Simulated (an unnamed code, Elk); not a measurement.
## Bonding profile in ScAl

```
CELL_PARAMETERS angstrom
3.37035 0.00000 0.00000
0.00000 3.37035 0.00000
0.00000 0.00000 3.37035
ATOMIC_POSITIONS crystal
Sc 0.50000 0.50000 0.50000
Al 0.00000 0.00000 0.00000
```

Atom numbers follow the list: Sc1, Al2.

Structure from Materials Project entry mp-331 (possibly hypothetical), not relaxed further.

These are results of Elk 11.2.3 with local patches, DFT, PBE, all-electron APW+lo, Dirac cores, scalar-relativistic bands, not measurements.

Numerical set-up: a Γ-centred 10×10×10 k mesh, Fermi–Dirac smearing of 0.0544 eV, R·Kmax = 8 on the mean sphere radius, lmax = 10, no spin polarisation; Elk's stock basis has no local orbital for empty d or f shells, so empty levels can lie too high; the unnamed code's LAPW agrees with Elk's plain run of this crystal in finding no gap (where the two part, Elk's levels and gaps are left out).

The line runs from the nucleus of Sc1 to its nearest neighbour, Al2 or a periodic image of it, 2.919 Å away.

Sphere radii: Sc 2.40, Al 2.20 bohr.

The ELF can kink where the line crosses a sphere's surface.

Q: What are the place and value of the density minimum between the two nuclei?

A: 0.16 e/Å³, about 1.39 Å from Sc1, where the ELF is 0.20.

The profile (rows next to the minimum left out):

| x (Å) | density (e/Å³) | ELF |
| --- | --- | --- |
| 0.099 | 368 | 0.64 |
| 0.198 | 65.3 | 0.73 |
| 0.297 | 12.3 | 0.11 |
| 0.396 | 7.58 | 0.46 |
| 0.495 | 5.5 | 0.81 |
| 0.594 | 3.43 | 0.84 |
| 0.693 | 1.96 | 0.78 |
| 0.792 | 1.07 | 0.61 |
| 0.890 | 0.598 | 0.36 |
| 0.989 | 0.355 | 0.17 |
| 1.781 | 0.197 | 0.50 |
| 1.880 | 0.211 | 0.39 |
| 1.979 | 0.229 | 0.21 |
| 2.078 | 0.264 | 0.08 |
| 2.177 | 0.359 | 0.05 |
| 2.276 | 0.655 | 0.10 |
| 2.375 | 1.57 | 0.38 |
| 2.474 | 4.31 | 0.74 |
| 2.573 | 12.1 | 0.86 |
| 2.671 | 31.1 | 0.84 |
| 2.770 | 66.3 | 0.37 |

Wall times with 2 atoms in the input: unnamed code, 7.7 s on one thread (processor not recorded). Each time covers all that its run computed. Some hosts were shared, and the unnamed code was a development build.
